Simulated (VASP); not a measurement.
# SiO₂, relaxation of the atoms: which settings are enough?

SiO₂, P1 (no. 1), 9 atoms in the cell. RPBE; PAW potentials Si, O (PBE set). VASP 6.6.1.

Wanted: energy within 10 meV/atom; shortest distances from each atom, periodic images included within 0.02 Å.

What the run is for: geometry.

Caution: the series after EDIFF ran at its loose choice, so their scatter is partly unfinished convergence.

POSCAR:
```
SiO2
1.0
    4.9165578074      0.0000000000      0.0000000000
   -2.4582789037      4.2578639604      0.0000000000
    0.0000000000      0.0000000000      5.4316252501
Si O
3 6
Direct
    0.4657940000      0.0014630000      0.6660620000
    0.5308750000      0.5237250000      0.0044120000
   -0.0023490000      0.4635940000      0.3226520000
    0.7288150000      0.1415990000      0.4466530000
    0.8638550000      0.5911490000      0.1174540000
    0.4126620000      0.2565950000      0.7842490000
    0.2647690000      0.4172950000      0.2148970000
    0.5777430000      0.8578130000      0.8852190000
    0.1464770000      0.7274720000      0.5475470000
```

The series start from Plane-wave cutoff (eV): 520; k-point mesh: 3 × 3 × 3; Ionic threshold (EDIFFG): -0.01; Electronic threshold (eV): 1e-6; Precision mode (PREC): Accurate; Projection operators (LREAL): Auto, ROPT -0.00025; Relaxation algorithm: IBRION=2; Electronic steps between moves: NELMIN=4 ALGO=Normal. Each series keeps the choices made before it, and each single choice may use up half of a tolerance.

## Plane-wave cutoff (eV)

| Plane-wave cutoff (eV) | Energy less reference (meV/atom) | Shortest distances from each atom, periodic images included, largest deviation (Å) |
|---|---|---|
| 360 | -31 | 0.002 |
| 400 | -13 | 0.001 |
| 460 | 2 | 0.001 |
| 520 | 4 | 0.001 |
| 640 (reference) | 0 | 0.000 |

Chosen: 460, the loosest value from which every tighter one stays within half of the tolerance.

## k-point mesh

| k-point mesh | Energy less reference (meV/atom) | Shortest distances from each atom, periodic images included, largest deviation (Å) |
|---|---|---|
| 2 × 2 × 2 | 1 | 0.001 |
| 3 × 3 × 2 | 0 | 0.000 |
| 3 × 3 × 3 | 0 | 0.000 |
| 4 × 4 × 4 | 0 | 0.000 |
| 5 × 5 × 4 (reference) | 0 | 0.000 |

Chosen: 2 × 2 × 2.

## Ionic threshold (EDIFFG)

| Ionic threshold (EDIFFG) | Energy less reference (meV/atom) | Shortest distances from each atom, periodic images included, largest deviation (Å) |
|---|---|---|
| -0.1 | 0 | 0.006 |
| -0.05 | 0 | 0.004 |
| -0.02 | 0 | 0.002 |
| -0.01 | 0 | 0.002 |
| -0.005 | 0 | 0.001 |
| -0.002 (reference) | 0 | 0.000 |

Chosen: -0.1.

## Electronic threshold (eV)

| Electronic threshold (eV) | Energy less reference (meV/atom) | Shortest distances from each atom, periodic images included, largest deviation (Å) |
|---|---|---|
| 0.0001 | 0 | 0.003 |
| 1e-5 | 0 | 0.002 |
| 1e-6 | 0 | 0.002 |
| 1e-7 (reference) | 0 | 0.000 |

Chosen: 0.0001.

## Precision mode (PREC)

| Precision mode (PREC) | Energy less reference (meV/atom) | Shortest distances from each atom, periodic images included, largest deviation (Å) | SCF iterations | Time (s) |
|---|---|---|---|---|
| Normal | 0 | 0.001 | 90 | 17 |
| Accurate (reference) | 0 | 0.000 | 90 | 28 |

Chosen: Normal.

## Projection operators (LREAL)

| Projection operators (LREAL) | Energy less reference (meV/atom) | Shortest distances from each atom, periodic images included, largest deviation (Å) | SCF iterations |
|---|---|---|---|
| Auto, ROPT -0.005 | -4 | 0.005 | 108 |
| Auto, ROPT -0.002 | 2 | 0.007 | 94 |
| Auto, ROPT -0.001 | 0 | 0.010 | 86 |
| Auto, ROPT -0.0005 | 0 | 0.001 | 90 |
| Auto, ROPT -0.00025 | 0 | 0.000 | 90 |
| Auto, ROPT -0.0001 | 0 | 0.000 | 90 |
| False (reference) | 0 | 0.000 | 90 |

Chosen: Auto, ROPT -0.0005.

## Relaxation algorithm

| Relaxation algorithm | Energy less reference (meV/atom) | Shortest distances from each atom, periodic images included, largest deviation (Å) | Time (s) |
|---|---|---|---|
| IBRION=2 | 0 | 0.000 | 16 |
| IBRION=2 POTIM=0.2 | 0 | 0.012 | 12 |
| IBRION=2 POTIM=0.8 | 0 | 0.005 | 16 |
| IBRION=1 | 0 | 0.003 | 15 |
| IBRION=1 POTIM=0.2 | 0 | 0.011 | 8.6 |
| IBRION=1 POTIM=0.3 NFREE=10 | 0 | 0.008 | 9.5 |
| IBRION=3 POTIM=0.2 SMASS=0.4 | 0 | 0.007 | 26 |
| IBRION=3 POTIM=0.3 | crashed | crashed | 14 |

Chosen: IBRION=1 POTIM=0.3 NFREE=10, the fastest of those that stay within half of the tolerance.

VASP's message at the runs that stop: internal error in: nonlr.F  at line: 573 REAL_OPT: internal ERROR: -14 -16 0 0 If you are not a developer, you should not encounter this problem. Please submit a bug report.

## Electronic steps between moves

| Electronic steps between moves | Energy less reference (meV/atom) | Shortest distances from each atom, periodic images included, largest deviation (Å) | SCF iterations | Time (s) |
|---|---|---|---|---|
| NELMIN=4 ALGO=Normal | 0 | 0.000 | 52 | 9.5 |
| ALGO=Normal | 0 | 0.000 | 51 | 9.3 |
| NELMIN=4 MAXMIX=40 ALGO=Normal | 0 | 0.002 | 48 | 8.7 |
| NELMIN=4 ALGO=Fast | 0 | 0.003 | 53 | 8.7 |
| NELMIN=4 MAXMIX=40 ALGO=Fast | 0 | 0.002 | 66 | 10 |

Chosen: NELMIN=4 ALGO=Normal; no other choice that stays within half of the tolerance saves 30 % of the time.

## All choices together

| Input | Energy less reference (meV/atom) | Shortest distances from each atom, periodic images included, largest deviation (Å) |
|---|---|---|
| the program's defaults (naive) | -13 | 0.006 |
| chosen settings | 2 | 0.016 |
| reference settings throughout | 0 | 0.000 |

The tolerance is met.

## The input

INCAR:
```
SYSTEM = SiO2
GGA = RP
ISMEAR = 0
SIGMA = 0.03
LWAVE = .FALSE.
LCHARG = .FALSE.
ISIF = 2
NSW = 120
PREC = Normal
LASPH = .TRUE.
LREAL = Auto
ALGO = Normal
EDIFF = 1E-4
NELM = 120
GGA_COMPAT = .FALSE.
IBRION = 1
EDIFFG = -0.1
NELMIN = 4
ENCUT = 460
EFERMI = MIDGAP
KPAR = 4
ROPT = -0.0005 -0.0005
POTIM = 0.3
NFREE = 10
```

KPOINTS:
```
Automatic mesh
0
Gamma
  2 2 2
  0 0 0
```

Commands:
```
cat potpaw_PBE.64/Si/POTCAR potpaw_PBE.64/O/POTCAR > POTCAR
mpirun -np 8 vasp_std > vasp.out
```

The chosen input took VASP 6.6.1 9.5 s on 8 cores (Intel Xeon Platinum 8488C (Sapphire Rapids)), a shared host.

## An input that fails: force threshold below the noise of the forces (with PREC = Low)

It ends without the result that was asked for.

Changes against the starting input:
```
- NSW = 120
- PREC = Accurate
- EDIFF = 1e-06
- NELM = 120
- EDIFFG = -0.01
- NELMIN = 4
+ NSW = 30
+ PREC = Low
+ EDIFF = 0.001
+ NELM = 62
+ EDIFFG = -0.0001
```
